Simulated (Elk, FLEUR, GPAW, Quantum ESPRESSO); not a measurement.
## One calculation of SiC, 4 ways

```
Si C
1.0
     0.00000    2.17900    2.17900
     2.17900    0.00000    2.17900
     2.17900    2.17900    0.00000
Si C
1 1
Direct
  0.00000 0.00000 0.00000
  0.75000 0.75000 0.75000
```

Alike in all runs: task equation of state; functional LDA; k mesh 10 × 10 × 10; occupations fermi-dirac, width 0.05 eV; no spin polarisation; no spin-orbit coupling. LDA stands for any of its common fits.

```csv
program and potentials,plane-wave cutoff (eV),notes,equilibrium volume (Å³/atom),bulk modulus (GPa)
"Quantum ESPRESSO, PseudoDojo 0.4.1 SR LDA standard",1116,-,10.12,228.2
"Elk, all-electron APW+lo, large basis",-,-,10.15,229.2
"FLEUR, all-electron, FLAPW",-,-,10.13,229.7
"GPAW, PAW data sets generated for this functional",800,-,10.21,229.8
```

The equilibrium volume spans 10.12 (Quantum ESPRESSO, PseudoDojo 0.4.1 SR LDA standard) to 10.21 Å³/atom (GPAW, PAW data sets generated for this functional), with all-electron results at 10.13 to 10.15. The bulk modulus spans 228.2 (Quantum ESPRESSO, PseudoDojo 0.4.1 SR LDA standard) to 229.8 GPa (GPAW, PAW data sets generated for this functional), with all-electron results at 229.2 to 229.7.

The functional is the same throughout but for its coding, so the spread measures potentials, basis and numerics; runs on potential files found faulty are left out.

Wall-clock times with 2 atoms in the input: LDA equation of state in Quantum ESPRESSO, 1.7 min on one thread of Intel Xeon at 2.7 GHz. The hosts were shared, so the times are rough. The version of Quantum ESPRESSO was 7.5.
